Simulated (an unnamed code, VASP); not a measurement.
## PbSe (Clausthalite): VASP beside the unnamed code

One calculation is typed for both programs; each brings its own data sets and cutoff. How far apart do they land? The cell is taken from a series of VASP runs on this material, whose earlier steps may have relaxed, scaled or displaced it; both programs get it as it stands. Other levels of theory on this material are compared in a session of their own.

Method: plane waves, with VASP 6.6.1 beside it; band structure at PBE and band structure at LDA, spin-orbit coupling, in the unnamed code.

## Step 1: The starting structure

It takes space group Fm-3m (No. 225, cubic). Conventional cell: a = 6.121 Å, b = 6.121 Å, c = 6.121 Å, α = 90.00°, β = 90.00°, γ = 90.00°. Pb has 6 Se at 3.06 Å nearest. Se has 6 Pb at 3.06 Å nearest. Farther neighbours and most contacts between anions are not listed.

## Step 2: unnamed code: band structure, PBE

The unnamed code runs on its default PAW (the set named soft_2) files.

Levels along a path test the potential and the projectors away from the mesh points.

input.yaml reads:

```yaml
crystal:
  lattice:
    - [0.0, 3.06065, 3.06065]
    - [3.06065, 0.0, 3.06065]
    - [3.06065, 3.06065, 0.0]
  atoms:
    - { symbol: Pb, position: [0.0, 0.0, 0.0] }
    - { symbol: Se, position: [0.5, 0.5, 0.5] }
hamiltonian:
  xc: pbe
  pseudopotentials: { kind: paw }
kpoints:
  mp_grid: { grid: [6, 6, 6] }
  band_path:
    path:
      - [0.0, 0.0, 0.0]
      - [0.16667, 0.0, 0.16667]
      - [0.33333, 0.0, 0.33333]
      - [0.5, 0.0, 0.5]
      - [0.5, 0.08333, 0.58333]
      - [0.5, 0.19444, 0.69444]
      - [0.5, 0.25, 0.75]
      - [0.45833, 0.29167, 0.75]
      - [0.40278, 0.34722, 0.75]
      - [0.375, 0.375, 0.75]
      - [0.20833, 0.20833, 0.41667]
      - [0.08333, 0.08333, 0.16667]
      - [0.0, 0.0, 0.0]
      - [0.22222, 0.22222, 0.22222]
      - [0.38889, 0.38889, 0.38889]
      - [0.5, 0.5, 0.5]
      - [0.51389, 0.47222, 0.51389]
      - [0.55556, 0.38889, 0.55556]
      - [0.61111, 0.27778, 0.61111]
      - [0.61111, 0.25, 0.63889]
      - [0.56944, 0.25, 0.68056]
      - [0.51389, 0.25, 0.73611]
      - [0.5, 0.27778, 0.72222]
      - [0.5, 0.38889, 0.61111]
      - [0.5, 0.47222, 0.52778]
      - [0.48611, 0.48611, 0.52778]
      - [0.43056, 0.43056, 0.63889]
      - [0.38889, 0.38889, 0.72222]
      - [0.59722, 0.19444, 0.59722]
      - [0.55556, 0.11111, 0.55556]
      - [0.5, 0.0, 0.5]
    npoints: 1
scf:
  occupations: { method: gaussian, width: 0.03 }
  n_extra_bands: 7
output:
  forces: true
  stress: true
  eigenvalues: true
```

Launch:

```sh
> dft run input.yaml --threads 2 --pin off --max-ram 4608MiB --backend cpu --events-out ev --progress --plain --runs-dir out
```

Numbers of over 12 decimals in the logs are rounded to 6 here.

What it wrote:

```text
scf.n_extra_bands = 7 over 15 filled bands (N_el = 30.0): the run solves 22 bands
Engine: dft, aarch64-unknown-linux-gnu
Pseudopotentials: kind: paw
Pseudopotential: Pb, paw, valence charge 14, recommended cutoff 420 eV (normal), Pb.paw
Pseudopotential: Se, paw, valence charge 16, recommended cutoff 420 eV (normal), Se.paw
Functional definition: PBE
  parameter kappa = 0.804
  parameter beta = 0.066725
  exchange = pbe_x(kappa = kappa, mu = beta*pi^2/3)
  correlation = pbe_c(beta = beta)
Crystal: 2 atoms, lattice volume = 57.342 Å³
Basis set: ecut = 420 eV, 1139 PW (Γ), exchange–correlation on 60×60×60 points (8 copies of the dense FFT grid, shifted against one another)
Bands: 22, of which v1, the nominal top of the filled ones, is band 15 counted from 1 (14 counted from 0)
Symmetry: 48 space group operations
Space group: Fm-3m (ITA 225), of the structure as read, at distance tolerance 3.9e-5 Å
k-points: 16 of 216
Non-local potential: Pb, projectors of the file, l = 0: 2, l = 1: 2, l = 2: 2, l = 3: 2
Non-local potential: Se, projectors of the file, l = 0: 2, l = 1: 2, l = 2: 3, l = 3: 1
PAW form: soft (Blöchl's): semilocal exchange-correlation on the pseudo side does not see the compensation charge
PAW one-centre angular grid: Pb, 590 points (default); XC on 64 Gauss nodes
PAW one-centre angular grid: Se, 590 points (default); XC on 64 Gauss nodes
Initial density: superposition of atomic densities (neutral atoms: chi_scale 0, normalization atom), corrected by the library's trained network
Initial wavefunctions: pseudopotential atomic-orbital guess
Functional: x = pbe(κ = 0.804, μ = 0.219515), c = pbe(β = 0.066725)
SCF iter   1: F=—  HF=-17376.606845 eV  |F-HF|=—  |Δ(HF+E_count)|=         —  Δρ=5.52e-4  dr2=1.77e-4  ethr=1.77e-3  ⟨swp⟩=6.3  Hψ=1733  notcnv=0  defer=2
preconditioner: auto → none  [insulator: Δε(μ)=0.288 eV  Ē_g=17.874 eV  σ=0.030 eV  W_gap=1.00  n_scr=14 (ndim 8)  ℏωp=21.9 eV  f_vac=0.019  D(μ)=0.00/eV (n_scr^D=0)  ε∞_Penn≈2.5]
SCF iter   2: F=—  HF=-17376.605976 eV  |F-HF|=—  |Δ(HF+E_count)|=   8.69e-4  Δρ=3.86e-4  dr2=5.40e-5  ethr=5.90e-7  ⟨swp⟩=2.6  Hψ=756  notcnv=0  defer=17
SCF iter   3: F=—  HF=-17376.605976 eV  |F-HF|=—  |Δ(HF+E_count)|=   6.24e-7  Δρ=2.03e-4  dr2=1.15e-5  ethr=1.80e-7  ⟨swp⟩=2.9  Hψ=641  notcnv=0  defer=17
SCF iter   4: F=—  HF=-17376.605995 eV  |F-HF|=—  |Δ(HF+E_count)|=   1.96e-5  Δρ=4.86e-5  dr2=1.66e-6  ethr=3.82e-8  ⟨swp⟩=2.0  Hψ=556  notcnv=0  defer=17
SCF iter   5: F=—  HF=-17376.605995 eV  |F-HF|=—  |Δ(HF+E_count)|=   5.66e-7  Δρ=2.69e-5  dr2=5.41e-7  ethr=5.53e-9  ⟨swp⟩=3.0  Hψ=556  notcnv=0  defer=17
SCF iter   6: F=—  HF=-17376.605994 eV  |F-HF|=—  |Δ(HF+E_count)|=   2.27e-7  Δρ=1.33e-5  dr2=1.28e-7  ethr=1.80e-9  ⟨swp⟩=2.0  Hψ=409  notcnv=0  defer=17
SCF iter   7: F=-17376.605994 eV  HF=-17376.605994 eV  |F-HF|=1.82e-8  |Δ(HF+E_count)|=   6.96e-8  Δρ=4.31e-6  dr2=1.47e-8  ethr=3.33e-10  ⟨swp⟩=8.2  Hψ=1674  notcnv=0
SCF 1 converged in 7 iterations: F = -17376.605994 eV  dr2 = 1.47e-8
  greatest PAW one-centre occupation: 1.000 electrons in one spin orbital (limit 2), on the Se atom at site 1 (counted from 0), in its partial waves of l = 2
NSCF: frozen V_eff on 31 k-points
SCF converged after 7 iterations
Free energy (F): -17376.605994 eV
Harris-Foulkes:  -17376.605994 eV  (|F-HF|=1.82e-8)
Internal energy: -17376.605994 eV  (E = F + TS)
E sigma→0 (E₀):  -17376.605994 eV
Fermi energy:    9.175916 eV
--- Per-component energies (eV) ---
  E_band       = -425.157784
  E_kinetic    = 406.251072
  E_local      = -3527.447004  (includes V_loc(G=0)·N_el)
  E_nonlocal   = -245.934135
  E_hartree    = 1642.748798
  E_xc         = -325.837000
  E_vxc        = -231.553971  (∫ρ·V_xc dr)
  E_paw        = -12314.679964  (= ΣΔE_a)
  E_vpaw       = -111.977119  (= ΣTr[D̂ρ^β])
  E_aug_tail   = -0.000502  (compensation charges beyond the density's cutoff)
  E_ewald      = -3011.707258
  E_smearing   = -0.000000  (= −TS)
  E_closure    = -0.000000  (closes the sum)
  Σ components = -17376.605994   (vs F -17376.605994, Δ=0.00e0)
--- Forces (eV/Å), atoms counted from 1 ---
  atom   1  Pb    -0.00000000    -0.00000000    -0.00000000
  atom   2  Se     0.00000000    -0.00000000    -0.00000000
  max |Σ_I F_I| component: 2.66e-30 eV/Å
--- Stress (GPa, compression-positive) ---
        2.386265      -0.000000      -0.000000
        0.000000       2.386265       0.000000
       -0.000000      -0.000000       2.386265
  P = ⅓ Tr σ = 2.3863 GPa (23.863 kbar)
--- Band table (eV; the first three rows and the last of 16) ---
  k-point 0: bands = [... 11 lower, 2.7324, 7.1455, 7.1455, 7.1455, 13.7415, 13.7415, 13.7415, 15.5503, ... 3 higher]
  k-point 1: bands = [... 11 lower, 2.0740, 7.2183, 7.2183, 7.5988, 12.1615, 12.6904, 12.6904, 15.3522, ... 3 higher]
  k-point 2: bands = [... 11 lower, 0.8665, 7.4148, 7.4148, 8.3569, 10.3728, 11.3107, 11.3107, 16.1187, ... 3 higher]
  k-point 15: bands = [... 11 lower, 1.1597, 4.3990, 5.2502, 7.3925, 11.9840, 13.4052, 14.5164, 15.5847, ... 3 higher]
```

The job ended after 1.1 s (2 threads of Arm Neoverse V2, shared host; peak memory 0.27 GiB).

In the SCF lines HF is the Harris–Foulkes energy and dr2 the Hartree energy of the density residual, in eV; the loop may stop once dr2 is under the threshold and the program's other checks hold. Hψ counts applications of the Hamiltonian.

## Step 3: VASP: band structure, PBE

The same cell, functional, mesh and smearing now go to VASP, with its own data sets and cutoff.

Lines of VASP's logs that name or quote its potential files are left out.

INCAR reads:

```
SYSTEM = PbSe
PREC = Accurate
ENCUT = 350
EDIFF = 1E-06
NELM = 100
ISMEAR = 0
SIGMA = 0.03
LREAL = .FALSE.
ALGO = Normal
GGA = PE
NBANDS = 22
LORBIT = 11
LWAVE = .FALSE.
LCHARG = .FALSE.
KPAR = 4
```

POSCAR reads:

```
PbSe
1.0
    0.0000000000      3.0606500000      3.0606500000
    3.0606500000      0.0000000000      3.0606500000
    3.0606500000      3.0606500000      0.0000000000
Pb Se
1 1
Direct
    0.0000000000      0.0000000000      0.0000000000
    0.5000000000      0.5000000000      0.5000000000
```

KPOINTS reads:

```
Automatic mesh
0
Gamma
6 6 6
0 0 0
```

KPOINTS_OPT reads:

```
Line mode
10
Line-mode
Reciprocal
  0.00000000   0.00000000   0.00000000 GAMMA
  0.50000000   0.00000000   0.50000000 X

  0.50000000   0.00000000   0.50000000 X
  0.50000000   0.25000000   0.75000000 W

  0.50000000   0.25000000   0.75000000 W
  0.37500000   0.37500000   0.75000000 K

  0.37500000   0.37500000   0.75000000 K
  0.00000000   0.00000000   0.00000000 GAMMA

  0.00000000   0.00000000   0.00000000 GAMMA
  0.50000000   0.50000000   0.50000000 L

  0.50000000   0.50000000   0.50000000 L
  0.62500000   0.25000000   0.62500000 U

  0.62500000   0.25000000   0.62500000 U
  0.50000000   0.25000000   0.75000000 W

  0.50000000   0.25000000   0.75000000 W
  0.50000000   0.50000000   0.50000000 L

  0.50000000   0.50000000   0.50000000 L
  0.37500000   0.37500000   0.75000000 K

  0.62500000   0.25000000   0.62500000 U
  0.50000000   0.00000000   0.50000000 X
```

PAW data sets: Pb_d and Se (PBE family, release 64).

Launch:

```sh
> mpirun -np 4 vasp_std
```

What it wrote:

```text
[banner, memory and clock lines left out]
running    4 mpi-ranks, on    1 nodes
 distrk:  each k-point on    1 cores,    4 groups
 distr:  one band on    1 cores,    1 groups

 POSCAR found type information on POSCAR PbSe
 POSCAR found :  2 types and       2 ions
 LDA part: xc-table for (Slater+PW92), standard interpolation
 POSCAR, INCAR and KPOINTS ok, starting setup
 FFT: planning ... GRIDC
 FFT: planning ... GRID_SOFT
 FFT: planning ... GRID
 WAVECAR not read
 entering main loop
       N       E                     dE             d eps       ncg     rms          rms(c)
DAV:   1     0.146394209804E+03    0.14639E+03   -0.71851E+03   746   0.677E+02
DAV:   2     0.227490086890E+01   -0.14412E+03   -0.13713E+03   776   0.239E+02
DAV:   3    -0.821272206470E+01   -0.10488E+02   -0.10428E+02   848   0.693E+01
DAV:   4    -0.845598912829E+01   -0.24327E+00   -0.24317E+00   838   0.111E+01
DAV:   5    -0.846584926237E+01   -0.98601E-02   -0.98599E-02  1004   0.217E+00    0.278E+00
DAV:   6    -0.818097482051E+01    0.28487E+00   -0.55827E-01  1100   0.440E+00    0.161E+00
DAV:   7    -0.817625147846E+01    0.47233E-02   -0.10962E-01   860   0.128E+00    0.858E-01
DAV:   8    -0.817945921028E+01   -0.32077E-02   -0.11131E-02   870   0.929E-01    0.125E-01
DAV:   9    -0.817913931833E+01    0.31989E-03   -0.21566E-03  1014   0.373E-01    0.528E-02
DAV:  10    -0.817918410273E+01   -0.44784E-04   -0.24379E-04   842   0.680E-02    0.208E-02
DAV:  11    -0.817919676461E+01   -0.12662E-04   -0.56593E-05   846   0.584E-02    0.140E-02
DAV:  12    -0.817919646491E+01    0.29970E-06   -0.32674E-06   946   0.104E-02
   1 F= -.81791965E+01 E0= -.81791965E+01  d E =-.105059E-12
 Start KPOINTS_OPT (optional k-point list driver)
k-point batch [1-16\100]
       N       E                     dE             ncg
DAV:   1     0.613068333825E+03   -0.59421E+04      724
DAV:   2    -0.181627229440E+04   -0.24293E+04      780
DAV:   3    -0.199230537986E+04   -0.17603E+03      872
DAV:   4    -0.199618062201E+04   -0.38752E+01      844
DAV:   5    -0.199632831978E+04   -0.14770E+00      962
DAV:   6    -0.199633485908E+04   -0.65393E-02      948
DAV:   7    -0.199633500177E+04   -0.14269E-03     1002
DAV:   8    -0.199633500568E+04   -0.39076E-05      742
DAV:   9    -0.199633500579E+04   -0.10854E-06      610
[...]
k-point batch [97-100\100]
       N       E                     dE             ncg
DAV:   1     0.665929386546E+04   -0.21921E+04      176
DAV:   2     0.606096309254E+04   -0.59833E+03      194
DAV:   3     0.602057814542E+04   -0.40385E+02      240
DAV:   4     0.601976862130E+04   -0.80952E+00      182
DAV:   5     0.601974002264E+04   -0.28599E-01      264
DAV:   6     0.601973852904E+04   -0.14936E-02      206
DAV:   7     0.601973852262E+04   -0.64109E-05      280
DAV:   8     0.601973852256E+04   -0.67371E-07      168
```

Hardware: 4 MPI ranks of AMD EPYC 7R43 (Zen 3), shared host.

From OUTCAR (step 3):

```text
ion  position               nearest neighbor table
   1  0.000  0.000  0.000-   2 3.06   2 3.06   2 3.06   2 3.06   2 3.06   2 3.06
   2  0.500  0.500  0.500-   1 3.06   1 3.06   1 3.06   1 3.06   1 3.06   1 3.06

  LATTYP: Found a face centered cubic cell.
 ALAT       =     6.1213000000

 Subroutine GETGRP returns: Found 48 space group operations
 (whereof 48 operations were pure point group operations)

The static configuration has the point symmetry O_h .

 Found     16 irreducible k-points:

   k-points           NKPTS =     16   k-points in BZ     NKDIM =     16   number of bands    NBANDS=     22

   dimension x,y,z NGX =    28 NGY =   28 NGZ =   28
   dimension x,y,z NGXF=    56 NGYF=   56 NGZF=   56

   ENCUT  =  350.0 eV  25.72 Ry    5.07 a.u.   6.60  6.60  6.60*2*pi/ulx,y,z

   NELECT =      20.0000    total number of electrons

 k-points in reciprocal lattice and weights: Automatic mesh
   0.00000000  0.00000000  0.00000000       0.005
   0.16666667  0.00000000  0.00000000       0.037
   0.33333333  0.00000000  0.00000000       0.037
   0.50000000  0.00000000  0.00000000       0.019
   0.16666667  0.16666667  0.00000000       0.028
   0.33333333  0.16666667  0.00000000       0.111
   0.50000000  0.16666667  0.00000000       0.111
  -0.33333333  0.16666667  0.00000000       0.111
  -0.16666667  0.16666667  0.00000000       0.056
[...]
-0.33333333  0.33333333  0.16666667       0.111
  -0.33333333  0.50000000  0.16666667       0.056

 average (electrostatic) potential at core
       1 -92.3078       2 -52.8946

 E-fermi :   5.2198

 k-point     1 :       0.0000    0.0000    0.0000
  band No.  band energies     occupation
    ...
      6      -8.5281      2.00000
      7      -1.2373      2.00000
      8       3.1879      2.00000
      9       3.1879      2.00000
     10       3.1879      2.00000
     11       9.7801      0.00000
     12       9.7801      0.00000
     13       9.7801      0.00000
     14      11.5844      0.00000
     15      11.5844      0.00000
    ...

 k-point     2 :       0.1667    0.0000    0.0000
  band No.  band energies     occupation
    ...
      6      -8.3210      2.00000
      7      -1.8949      2.00000
      8       3.2608      2.00000
      9       3.2608      2.00000
     10       3.6395      2.00000
     11       8.1995      0.00000
     12       8.7286      0.00000
     13       8.7286      0.00000
     14      11.3891      0.00000
     15      12.1626      0.00000
    ...

 k-point     3 :       0.3333    0.0000    0.0000
  band No.  band energies     occupation
    ...
      6      -7.8072      2.00000
      7      -3.1028      2.00000
      8       3.4574      2.00000
      9       3.4574      2.00000
     10       4.3952      2.00000
     11       6.4109      0.00000
     12       7.3489      0.00000
     13       7.3490      0.00000
     14      12.1575      0.00000
     15      13.6152      0.00000
    ...

  Total        0.7445376      0.7445376      0.7445376     -0.0000000      0.0000000     -0.0000000
  in kB       20.8030131     20.8030131     20.8030131     -0.0000000      0.0000000     -0.0000000
  external PRESSURE =      20.8030131 kB  Pullay stress =       0.0000000 kB

  energy-cutoff  :      350.00
  volume of cell :       57.34
      direct lattice vectors                 reciprocal lattice vectors
     0.000000000  3.060650000  3.060650000    -0.163363991  0.163363991  0.163363991
     3.060650000  0.000000000  3.060650000     0.163363991 -0.163363991  0.163363991
     3.060650000  3.060650000  0.000000000     0.163363991  0.163363991 -0.163363991

 POSITION                                       TOTAL-FORCE (eV/Angst)
 -----------------------------------------------------------------------------------
      0.00000      0.00000      0.00000        -0.000000     -0.000000     -0.000000
      3.06065      3.06065      3.06065         0.000000      0.000000      0.000000
 -----------------------------------------------------------------------------------
    total drift:                               -0.000000      0.000000      0.000000

  FREE ENERGIE OF THE ION-ELECTRON SYSTEM (eV)
  ---------------------------------------------------
  free  energy   TOTEN  =        -8.1791964649 eV

  energy  without entropy=       -8.1791964649  energy(sigma->0) =       -8.17919646

 total charge
# of ion       s       p       d       tot
------------------------------------------
    1        1.477   0.537   9.839  11.853
    2        1.467   2.334   0.017   3.818
--------------------------------------------------
tot          2.944   2.870   9.857  15.671

[... 3 further parts left out ...]
```

The run ends at a pressure of 2.08 GPa.

## Step 4: Differences

Known differences besides the potentials themselves: the data sets hold 30 valence electrons in the unnamed code (default PAW (the set named soft_2) files) and 20 in VASP; the cutoff is 420 eV in the unnamed code and 350 eV in VASP; VASP leaves aspherical gradient terms in its spheres out (LASPH is not set), the unnamed code keeps them. Total energies have different zeros and are not compared.

The two programs side by side:

| quantity | unnamed code | VASP | difference |
| --- | --- | --- | --- |
| pressure (GPa) | 2.39 | 2.08 | +0.31 |
| gap over the path points (eV) | 0.287 | 0.293 | -0.005 |

Levels at points of the path, from each program's valence-band top (eV; 4 filled, then empty):

| k (reciprocal lattice) | unnamed code | VASP |
| --- | --- | --- |
| 0.000 0.000 0.000 | -6.30 -1.89 -1.89 -1.89 4.71 4.71 4.71 | -6.30 -1.88 -1.88 -1.88 4.71 4.71 4.71 |
| 0.167 0.000 0.167 | -6.98 -2.26 -2.26 -0.84 2.01 4.57 4.57 | -6.99 -2.25 -2.25 -0.84 2.02 4.57 4.57 |
| 0.333 0.000 0.333 | -7.55 -3.17 -2.94 -2.94 3.92 4.07 5.11 | -7.55 -3.17 -2.93 -2.93 3.93 4.07 5.11 |
| 0.500 0.000 0.500 | -7.37 -4.99 -3.24 -3.24 3.69 5.61 5.61 | -7.38 -4.98 -3.23 -3.23 3.69 5.61 5.61 |
| 0.500 0.083 0.583 | -7.56 -4.90 -3.40 -2.76 3.89 4.67 5.84 | -7.57 -4.89 -3.39 -2.76 3.90 4.68 5.84 |
| 0.500 0.194 0.694 | -7.95 -4.51 -3.93 -1.24 2.43 4.56 5.31 | -7.96 -4.51 -3.93 -1.24 2.44 4.57 5.32 |
| 0.500 0.250 0.750 | -8.01 -4.24 -4.24 -0.80 1.89 4.94 4.94 | -8.02 -4.23 -4.23 -0.80 1.89 4.95 4.95 |
| 0.458 0.292 0.750 | -8.01 -4.42 -3.88 -1.09 2.19 4.62 5.20 | -8.02 -4.42 -3.88 -1.09 2.20 4.62 5.21 |
| 0.403 0.347 0.750 | -8.03 -4.57 -3.09 -2.02 3.11 4.17 5.41 | -8.04 -4.56 -3.09 -2.01 3.12 4.17 5.41 |
| 0.375 0.375 0.750 | -8.03 -4.58 -2.73 -2.40 3.39 4.01 5.43 | -8.04 -4.58 -2.73 -2.40 3.39 4.01 5.44 |

Among the levels compared at these points, filled levels agree within 10 meV and empty ones within 7 meV.

(Continued in part 2 of 2.)

[Lines on the potential files, build, host, timing and source positions are cut from VASP's logs without a mark.]

[Logs are printed without paths, hosts, clocks, repeated set-up lines and the standing remarks that a program may print on its own settings, such as how far it seeks lower states.]

[Hosts, paths, dates, database ids (printed as entryN), source tags and the programs' standing remarks are cut or masked in the printed files.]
